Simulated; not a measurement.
# 1,4-phenylene with amine ends, between Au (111) faces with adatoms: one junction on several settings

Which setting matters most for the conductance?

The experiment to be reproduced. STM break junctions of 1,4-benzenediamine between gold in solution at room temperature and 25 mV gave a most frequent conductance of 0.0064 ± 0.0004 G0 (Venkataraman et al., Nano Lett. (2006), arXiv:cond-mat/0603281).

Main program and level: unnamed code; DFT PBE, plane waves, PAW; relaxation of a junction, electrodes held but for their tips, in the first sound run; inputs show where later runs differ.

### Step 1. The starting structure

The cell holds 63 atoms: 47 Au, 2 N, 6 C and 8 H. Cell: a = 8.825 Å, b = 8.825 Å, c = 21.856 Å, α = 90.0°, β = 90.0°, γ = 60.0°. Electrodes: Au (111) 3x3 face with an adatom; the apex atoms were set 7.782 Å apart; the free molecule is Nc1ccc(N)cc1. Regions: lower lead, 28 atoms (28 Au); bridge, 16 atoms (2 N, 6 C and 8 H); upper lead, 19 atoms (19 Au). The structure is stacked along c, and the current runs across the ab planes.

### Step 2. Relaxation of the scattering region, 63 atoms

The bridge and the electrodes' tips relax, while 45 atoms stay at the lead's spacing, so that the ends still repeat as a lead.

input.yaml

```yaml
crystal:
  lattice:
    - [8.8246926292, 0.0, 0.0]
    - [4.4123463146, 7.6424079975, 0.0]
    - [0.0, 0.0, 21.8561017437]
  atoms:
    - { symbol: Au, position: [0.833333333, 0.833333333, 0.0] }
    - { symbol: Au, position: [0.833333333, 0.166666667, 0.0] }
    - { symbol: Au, position: [0.833333333, 0.5, 0.0] }
    - { symbol: Au, position: [0.166666667, 0.833333333, 0.0] }
    - { symbol: Au, position: [0.166666667, 0.166666667, 0.0] }
    - { symbol: Au, position: [0.166666667, 0.5, 0.0] }
    - { symbol: Au, position: [0.5, 0.833333333, 0.0] }
    - { symbol: Au, position: [0.5, 0.166666667, 0.0] }
    - { symbol: Au, position: [0.5, 0.5, 0.0] }
    - { symbol: Au, position: [0.944444444, 0.944444444, 0.109890462] }
    - { symbol: Au, position: [0.944444444, 0.277777778, 0.109890462] }
    - { symbol: Au, position: [0.944444444, 0.611111111, 0.109890462] }
    - { symbol: Au, position: [0.277777778, 0.944444444, 0.109890462] }
    - { symbol: Au, position: [0.277777778, 0.277777778, 0.109890462] }
    - { symbol: Au, position: [0.277777778, 0.611111111, 0.109890462] }
    - { symbol: Au, position: [0.611111111, 0.944444444, 0.109890462] }
    - { symbol: Au, position: [0.611111111, 0.277777778, 0.109890462] }
    - { symbol: Au, position: [0.611111111, 0.611111111, 0.109890462] }
    - { symbol: Au, position: [0.055555556, 0.055555556, 0.219780924] }
    - { symbol: Au, position: [0.055555556, 0.388888889, 0.219780924] }
    - { symbol: Au, position: [0.055555556, 0.722222222, 0.219780924] }
    - { symbol: Au, position: [0.388888889, 0.055555556, 0.219780924] }
    - { symbol: Au, position: [0.388888889, 0.388888889, 0.219780924] }
    - { symbol: Au, position: [0.388888889, 0.722222222, 0.219780924] }
    - { symbol: Au, position: [0.722222222, 0.055555556, 0.219780924] }
    - { symbol: Au, position: [0.722222222, 0.388888889, 0.219780924] }
    - { symbol: Au, position: [0.722222222, 0.722222222, 0.219780924] }
    - { symbol: Au, position: [0.5, 0.5, 0.321979054] }
    - { symbol: "N", position: [0.602628075, 0.294681014, 0.393501622] }
    - { symbol: C, position: [0.55600678, 0.387952084, 0.448591095] }
    - { symbol: C, position: [0.662467299, 0.446760889, 0.473943222] }
    - { symbol: C, position: [0.609271724, 0.553184527, 0.526056628] }
    - { symbol: C, position: [0.443992944, 0.612048127, 0.551408894] }
    - { symbol: C, position: [0.337532371, 0.553239471, 0.526056709] }
    - { symbol: C, position: [0.390727975, 0.446815815, 0.473943306] }
    - { symbol: "N", position: [0.397371772, 0.705319067, 0.606498406] }
    - { symbol: H, position: [0.733783158, 0.223414225, 0.386554451] }
    - { symbol: H, position: [0.542698462, 0.223453186, 0.386554367] }
    - { symbol: H, position: [0.789105886, 0.408769068, 0.453823255] }
    - { symbol: H, position: [0.697951756, 0.591133084, 0.546176448] }
    - { symbol: H, position: [0.210893686, 0.591231424, 0.5461766] }
    - { symbol: H, position: [0.302047897, 0.40886743, 0.453823443] }
    - { symbol: H, position: [0.457301417, 0.776546833, 0.613445642] }
    - { symbol: H, position: [0.266216658, 0.776585777, 0.613445656] }
    - { symbol: Au, position: [0.5, 0.5, 0.678020946] }
    - { symbol: Au, position: [0.277777778, 0.277777778, 0.780219076] }
    - { symbol: Au, position: [0.277777778, 0.611111111, 0.780219076] }
    - { symbol: Au, position: [0.277777778, 0.944444444, 0.780219076] }
    - { symbol: Au, position: [0.611111111, 0.277777778, 0.780219076] }
    - { symbol: Au, position: [0.611111111, 0.611111111, 0.780219076] }
    - { symbol: Au, position: [0.611111111, 0.944444444, 0.780219076] }
    - { symbol: Au, position: [0.944444444, 0.277777778, 0.780219076] }
    - { symbol: Au, position: [0.944444444, 0.611111111, 0.780219076] }
    - { symbol: Au, position: [0.944444444, 0.944444444, 0.780219076] }
    - { symbol: Au, position: [0.388888889, 0.388888889, 0.890109538] }
    - { symbol: Au, position: [0.388888889, 0.722222222, 0.890109538] }
    - { symbol: Au, position: [0.388888889, 0.055555556, 0.890109538] }
    - { symbol: Au, position: [0.722222222, 0.388888889, 0.890109538] }
    - { symbol: Au, position: [0.722222222, 0.722222222, 0.890109538] }
    - { symbol: Au, position: [0.722222222, 0.055555556, 0.890109538] }
    - { symbol: Au, position: [0.055555556, 0.388888889, 0.890109538] }
    - { symbol: Au, position: [0.055555556, 0.722222222, 0.890109538] }
    - { symbol: Au, position: [0.055555556, 0.055555556, 0.890109538] }
kpoints:
  mp_grid: { grid: [2, 2, 1] }
scf:
  occupations: { method: fermi_dirac, width: 0.1 }
hamiltonian:
  xc: pbe
relax:
  constraints:
    - { sites: [0, 1, 2, 3, 4, 5, 6, 7, 8, 9, 10, 11, 12, 13, 14, 15, 16, 17, 18, 19, 20, 21, 22, 23, 24, 25, 26, 45, 46, 47, 48, 49, 50, 51, 52, 53, 54, 55, 56, 57, 58, 59, 60, 61, 62] }
  f_tol: 0.05
  max_steps: 35
```

Started as:

```console
$ dft run input.yaml --threads 16 --pin off --max-ram 61440MiB --backend cuda --events-out ev --progress --plain --runs-dir out --max-vram 78GiB
```

Numbers of over 12 decimals in the logs are rounded to 6 here.

The program printed:

```text
Warning: the atoms were moved onto the symmetric positions of the space group found under crystal.symmetry.tolerance 1.0e-5 (fractional; no operation is sought that the atoms, as they stand in a round, miss by more than twice it, and no atom is moved by as much as it), and the run uses the moved positions. Before a round's move an operation carried an atom to 4.62e-6 Å from where it should land, the largest such dist [...]
[...]
SCF 1 converged in 7 iterations: F = -620411.774315 eV  dr2 = 2.02e-5
[...]
relax step   1: F+E_penalty+E_count = -620411.77431460 eV  Δ(F+E_penalty+E_count) = +0.000e0 eV  max|allowed force component| = 1.291e0 eV/Å  Δτ_max = 0.0000 Å  (7 SCF iters, dr2 threshold 6.25e-5 eV, accepted)
[...]
SCF 2 converged in 6 iterations: F = -620411.946424 eV  dr2 = 1.56e-5
relax step   2: F+E_penalty+E_count = -620411.94642371 eV  Δ(F+E_penalty+E_count) = -1.721e-1 eV  max|allowed force component| = 7.732e-1 eV/Å  Δτ_max = 0.1955 Å  (6 SCF iters, dr2 threshold 1.00e-4 eV, accepted)
[...]
SCF 3 converged in 5 iterations: F = -620412.014964 eV  dr2 = 1.40e-5
relax step   3: F+E_penalty+E_count = -620412.01496420 eV  Δ(F+E_penalty+E_count) = -6.854e-2 eV  max|allowed force component| = 2.000e-1 eV/Å  Δτ_max = 0.0711 Å  (5 SCF iters, dr2 threshold 3.74e-5 eV, accepted)
[...]
relax step   4: F+E_penalty+E_count = -620412.02039839 eV  Δ(F+E_penalty+E_count) = -5.434e-3 eV  max|allowed force component| = 6.348e-2 eV/Å  Δτ_max = 0.0222 Å  (5 SCF iters, dr2 threshold 2.67e-6 eV, accepted)
[...]
relax step   5: F+E_penalty+E_count = -620412.02061625 eV  Δ(F+E_penalty+E_count) = -2.179e-4 eV  max|allowed force component| = 9.895e-2 eV/Å  Δτ_max = 0.0098 Å  (6 SCF iters, accepted)
[...]
SCF 6 converged in 5 iterations: F = -620412.021301 eV  dr2 = 3.19e-8
relax step   6: F+E_penalty+E_count = -620412.02130142 eV  Δ(F+E_penalty+E_count) = -6.852e-4 eV  max|allowed force component| = 8.358e-3 eV/Å  Δτ_max = 0.0035 Å  (5 SCF iters, accepted)
SCF converged after 5 iterations
[...]
- { symbol: Au, position: [0.833333, 0.5, 2.5773034618395507e-17] }
    - { symbol: Au, position: [0.166666667, 0.833333, 2.5773034618395507e-17] }
    - { symbol: Au, position: [0.166667, 0.166667, 2.5773034618395507e-17] }
    - { symbol: Au, position: [0.166667, 0.5, 2.5773034618395507e-17] }
    - { symbol: Au, position: [0.500000, 0.833333, 2.5773034618395507e-17] }
    - { symbol: Au, position: [0.5, 0.166667, 2.5773034618395507e-17] }
    - { symbol: Au, position: [0.5, 0.5, 2.5773034618395507e-17] }
    - { symbol: Au, position: [0.944444, 0.944444, 0.109890462] }
    - { symbol: Au, position: [0.944444, 0.277778, 0.109890462] }
    - { symbol: Au, position: [0.944444, 0.611111, 0.109890462] }
    - { symbol: Au, position: [0.277778, 0.944444, 0.109890462] }
    - { symbol: Au, position: [0.277778, 0.277778, 0.109890462] }
    - { symbol: Au, position: [0.277777778, 0.611111, 0.109890462] }
    - { symbol: Au, position: [0.611111111, 0.944444, 0.109890462] }
    - { symbol: Au, position: [0.611111111, 0.277778, 0.109890462] }
    - { symbol: Au, position: [0.611111111, 0.611111, 0.109890462] }
    - { symbol: Au, position: [0.055556, 0.055555556, 0.219781] }
    - { symbol: Au, position: [0.055556, 0.388889, 0.219781] }
    - { symbol: Au, position: [0.055556, 0.722222, 0.219781] }
    - { symbol: Au, position: [0.388888889, 0.055555556, 0.219781] }
    - { symbol: Au, position: [0.388888889, 0.388889, 0.219781] }
    - { symbol: Au, position: [0.388888889, 0.722222, 0.219781] }
    - { symbol: Au, position: [0.722222, 0.055555556, 0.219781] }
    - { symbol: Au, position: [0.722222, 0.388889, 0.219781] }
    - { symbol: Au, position: [0.722222, 0.722222, 0.219781] }
    - { symbol: Au, position: [0.493995, 0.512004, 0.316395] }
    - { symbol: N, position: [0.598609, 0.302730, 0.391394] }
    - { symbol: C, position: [0.552873, 0.394227, 0.448018] }
    - { symbol: C, position: [0.663547, 0.447350, 0.474109] }
    - { symbol: C, position: [0.610935, 0.552601, 0.525891] }
    - { symbol: C, position: [0.447127, 0.605773, 0.551982] }
    - { symbol: C, position: [0.336453, 0.552650, 0.525891] }
    - { symbol: C, position: [0.389065, 0.447399, 0.474109] }
    - { symbol: N, position: [0.401391, 0.697270, 0.608606] }
    - { symbol: H, position: [0.729986, 0.228513, 0.383802] }
    - { symbol: H, position: [0.541414, 0.228544, 0.383802] }
    - { symbol: H, position: [0.790017, 0.408377, 0.453152] }
    - { symbol: H, position: [0.698463, 0.591535, 0.546848] }
    - { symbol: H, position: [0.209983, 0.591623, 0.546848] }
    - { symbol: H, position: [0.301537, 0.408465, 0.453152] }
    - { symbol: H, position: [0.458586, 0.771456, 0.616198] }
    - { symbol: H, position: [0.270014, 0.771487, 0.616198] }
    - { symbol: Au, position: [0.506005, 0.487996, 0.683605] }
    - { symbol: Au, position: [0.277778, 0.277778, 0.780219076] }
    - { symbol: Au, position: [0.277777778, 0.611111, 0.780219076] }
    - { symbol: Au, position: [0.277778, 0.944444, 0.780219076] }
    - { symbol: Au, position: [0.611111111, 0.277778, 0.780219076] }
    - { symbol: Au, position: [0.611111111, 0.611111, 0.780219076] }
    - { symbol: Au, position: [0.611111111, 0.944444, 0.780219076] }
    - { symbol: Au, position: [0.944444, 0.277778, 0.780219076] }
    - { symbol: Au, position: [0.944444, 0.611111, 0.780219076] }
    - { symbol: Au, position: [0.944444, 0.944444, 0.780219076] }
    - { symbol: Au, position: [0.388888889, 0.388889, 0.890110] }
    - { symbol: Au, position: [0.388888889, 0.722222, 0.890110] }
    - { symbol: Au, position: [0.388888889, 0.055555556, 0.890110] }
    - { symbol: Au, position: [0.722222, 0.388889, 0.890110] }
    - { symbol: Au, position: [0.722222, 0.722222, 0.890110] }
    - { symbol: Au, position: [0.722222, 0.055555556, 0.890110] }
    - { symbol: Au, position: [0.055556, 0.388889, 0.890110] }
    - { symbol: Au, position: [0.055556, 0.722222, 0.890110] }
    - { symbol: Au, position: [0.055556, 0.055555556, 0.890110] }
```

The job ended after 8.5 s (1 × NVIDIA GB200 with 16 threads of Arm Neoverse V2, shared host; peak memory 1.6 GiB).

This run has no spin polarisation although its electron count is odd.

Step by step:

| step | energy less that of the first step (eV) | largest force component (eV/Å) |
| --- | --- | --- |
| 1 | 0.0000 | 1.2909 |
| 2 | -0.1721 | 0.7732 |
| 3 | -0.2406 | 0.2000 |
| 4 | -0.2461 | 0.0635 |
| 5 | -0.2463 | 0.0989 |
| 6 | -0.2470 | 0.0084 |

The atoms that moved most (Å):

| atom | dx | dy | dz | length |
| --- | --- | --- | --- | --- |
| Au28 | 0.000 | 0.092 | -0.122 | 0.153 |
| Au45 | 0.000 | -0.092 | 0.122 | 0.153 |
| N36 | 0.000 | -0.062 | 0.046 | 0.077 |
| N29 | 0.000 | 0.062 | -0.046 | 0.077 |
| H37 | -0.011 | 0.039 | -0.060 | 0.073 |
| H44 | 0.011 | -0.039 | 0.060 | 0.073 |
| H38 | 0.011 | 0.039 | -0.060 | 0.072 |
| H43 | -0.011 | -0.039 | 0.060 | 0.072 |

This step gave:

```yaml
energy_at_zero_smearing: -620411.5223 eV
```

The largest force component on a free atom ends at 0.008 eV/Å, under the limit of 0.05. The apex atoms end 8.03 Å apart, and their nearest bridge atoms lie at 2.29 Å (Au–N) and 2.29 Å (Au–N).

(Continued in part 2 of 5.)

[Logs are printed without paths, hosts, clocks, repeated set-up lines and the standing remarks that a program may print on its own settings, such as how far it seeks lower states.]

[Hosts, paths, dates, database ids (printed as entryN), source tags and the programs' standing remarks are cut or masked in the printed files.]
